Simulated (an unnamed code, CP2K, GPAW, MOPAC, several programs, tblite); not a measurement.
# Many methods on one cell: B2O3 (Cmc2_1)

B2O3 (Cmc2_1) from a database of computed structures, relaxed with r2SCAN in the unnamed code, was computed with several methods. It is orthorhombic, Cmc2_1 (No. 36); a = 7.808 Å, b = 4.617 Å, c = 4.132 Å in the conventional setting, 7.45 Å³ an atom. Around B lie 4 O at 1.38–1.51 Å; around O lie 2 B at 1.38 Å; around O lie 3 B at 1.49–1.51 Å. The values are computed, spin-unpolarised, and not measurements.

```yaml
crystal:
  lattice:
    - [3.90416, -2.30845, 0.00000]
    - [3.90416, 2.30845, 0.00000]
    - [0.00000, 0.00000, 4.13202]
  atoms:
    - { symbol: B, position: [0.32418, 0.00592, 0.43220] }
    - { symbol: B, position: [0.67582, 0.99408, 0.93220] }
    - { symbol: B, position: [0.00592, 0.32418, 0.93220] }
    - { symbol: B, position: [0.99408, 0.67582, 0.43220] }
    - { symbol: O, position: [0.24535, 0.75465, 0.49971] }
    - { symbol: O, position: [0.75465, 0.24535, 0.99971] }
    - { symbol: O, position: [0.66049, 0.92124, 0.58165] }
    - { symbol: O, position: [0.33951, 0.07876, 0.08165] }
    - { symbol: O, position: [0.92124, 0.66049, 0.08165] }
    - { symbol: O, position: [0.07876, 0.33951, 0.58165] }
```

Gaps and times are for a single point on this cell; volume and bulk modulus come from each method's own relaxation or energy curve at fixed shape, which is too stiff where a cell has free coordinates or axes. Times are rough, from shared hosts (Arm Neoverse V1), and each method has its own mesh and cell size. A double dagger marks a value from a curve with shape and coordinates held. PM6 (MOPAC), PM7 (MOPAC), GFN1-xTB (tblite), GFN2-xTB (tblite) treat a cluster of cells at its zone centre, which samples few k points: where these miss a band edge, the gap comes out too large for that reason alone. Gaps from k meshes are read at a limited set of points (mesh, symmetry points, PBE's band edges), so each method's own least gap may be somewhat smaller. xTB and the PM methods were fitted mostly to molecules, and can miss a solid's gap by electronvolts. Minimal bases can be far off for gaps. GLLB-SC's gap includes the derivative discontinuity. d marks a direct gap, i an indirect one (no mark: not told apart), a dash a value that wasn't computed or didn't pass its checks.

```
                              method              kind  gap (eV)  own volume (Å³/atom)  bulk modulus (GPa)  atoms computed  processor time
                   GFN1-xTB (tblite)     tight binding     10.26                 7.77‡                282‡              80
light PBE (260 eV and a coarse mesh)  light plane-wave    8.44 i                     –                   –              10           2.3 s
                         PM7 (MOPAC)    semi-empirical     10.27                 7.64‡                330‡              80
                         PM6 (MOPAC)    semi-empirical      9.87                     –                   –              80
                   GFN2-xTB (tblite)     tight binding      8.73                 7.74‡                252‡              80
                                 PBE         semilocal    8.63 i                  7.66                268‡              10            15 s
                      PBE/SZV (CP2K)       small basis    9.80 i                     –                   –              10
                              r2SCAN         semilocal    9.36 i                  7.45                291‡              10            33 s
                     PBE/DZVP (CP2K)       small basis    8.81 i                 7.69‡                263‡              10
                      GLLB-SC (GPAW)   model potential     12.55                     –                   –              10
```

Against r2SCAN (9.36 eV) and with closed or daggered gaps left aside, the nearest gap at the points sampled is that of PBE/SZV (CP2K) (+0.44 eV) and the farthest that of GLLB-SC (GPAW) (+3.19 eV). r2SCAN is only a yardstick of convenience: semilocal gaps usually lie below measured ones, which GLLB-SC and hybrids aim to mend.

Volumes against r2SCAN's: PBE +2.8 %.
